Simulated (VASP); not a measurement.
Cu2O (Cuprite):

```xyz
6
Lattice="4.2600 0.0000 0.0000 0.0000 4.2600 0.0000 0.0000 0.0000 4.2600" Properties=species:S:1:pos:R:3 pbc="T T T"
Cu    3.1950    1.0650    3.1950
Cu    3.1950    3.1950    1.0650
Cu    1.0650    3.1950    3.1950
Cu    1.0650    1.0650    1.0650
O     2.1300    2.1300    2.1300
O     0.0000    0.0000    0.0000
```

* Program: VASP 6.6.1
* Task: relaxation of cell and atoms
* Functional: PBE
* Potentials or basis: VASP PAW PBE potentials, release 64 (Cu, O_s)
* Cutoff: 480 eV
* k mesh: 6 × 6 × 6
* Occupations: fermi-dirac, width 0.05 eV
* Spin: no spin polarisation

At the start: pressure 4.3 GPa; volume 12.88 Å³/atom.

Question: How do energy, volume and symmetry change on relaxing?

Answer: Over 3 steps the energy falls by 5.3 meV/atom and the volume is 13.30 Å³/atom (+3.2 %); space group Pn-3m (No. 224, to 0.05 Å).

The path:
| step | energy change (eV) | largest force (eV/Å) | pressure (GPa) | volume (Å³) |
| --- | --- | --- | --- | --- |
| 1 | 0.0000 | 0.0000 | 4.35 | 77.31 |
| 2 | -0.0231 | 0.0000 | -1.91 | 81.29 |
| 3 | -0.0316 | 0.0000 | 0.06 | 79.82 |

Final structure:
```xyz
6
Lattice="4.3056 0.0000 0.0000 0.0000 4.3056 0.0000 0.0000 0.0000 4.3056" Properties=species:S:1:pos:R:3 pbc="T T T"
Cu    3.2292    1.0764    3.2292
Cu    3.2292    3.2292    1.0764
Cu    1.0764    3.2292    3.2292
Cu    1.0764    1.0764    1.0764
O     2.1528    2.1528    2.1528
O     0.0000    0.0000    0.0000
```

Run time: the PBE cell relaxation behind this (6 atoms in its input) took 66 s on one MPI rank of Intel Xeon Platinum 8559C (Emerald Rapids). Command: `mpirun -np 1 vasp_std > vasp.out`. The host was shared, so the time is rough.
